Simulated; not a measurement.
Structure: BaIBr (Pnma) from a database of computed structures, at its r2SCAN minimum. Space group Pnma (No. 62), orthorhombic; conventional cell a = 8.783 Å, b = 5.110 Å, c = 10.146 Å, 37.95 Å³ an atom. Ba is surrounded by 4 Br at 3.29–3.33 Å and 5 I at 3.66–3.74 Å; I is surrounded by 5 Ba at 3.66–3.74 Å; Br is surrounded by 4 Ba at 3.29–3.33 Å.

```
Ba I Br
1.0
     8.78279    0.00000    0.00000
     0.00000    5.11041    0.00000
     0.00000    0.00000   10.14562
Ba I Br
4 4 4
Direct
  0.72924 0.25000 0.37570
  0.27076 0.75000 0.62430
  0.77076 0.75000 0.87570
  0.22924 0.25000 0.12430
  0.47177 0.25000 0.83054
  0.52823 0.75000 0.16946
  0.02823 0.75000 0.33054
  0.97177 0.25000 0.66946
  0.85644 0.25000 0.06628
  0.14356 0.75000 0.93372
  0.64356 0.75000 0.56628
  0.35644 0.25000 0.43372
```

The questions ask for values computed with a PAW code on this geometry. (Simulation; spin polarisation is off.)

Given (4×6×4 mesh): PBE gives a direct gap of 3.52 eV at Γ.

Question: How does the gap change from PBE to r2SCAN (4×6×4)?

Answer: r2SCAN gives a direct gap of 3.98 eV at Γ. The gap differs by +0.46 eV from PBE's.

Question: How does the gap change from PBE to LC-ωPBE (2×4×2)?

Answer: With LC-ωPBE the gap is 9.34 eV and direct, at Γ. The gap differs by +5.82 eV from PBE's.

Question: Roughly how does the cost of the LDA run (4×6×4) compare with r2SCAN's (4×6×4)?

Answer: About 0.6 times as much (2.3 core-minutes against 4 core-minutes, on 4 threads of Intel(R) Xeon(R) Platinum 8259CL CPU @ 2.50GHz (Skylake/Cascade Lake), on a shared host).

Question: What do these levels agree on?

Answer: Among these functionals the gap stays direct.

No spin-orbit coupling is included; it can move band edges with weight on the heavy atoms by tenths of an eV.

The meshes of the hybrids are coarse, so their gaps aren't converged to the digits shown.
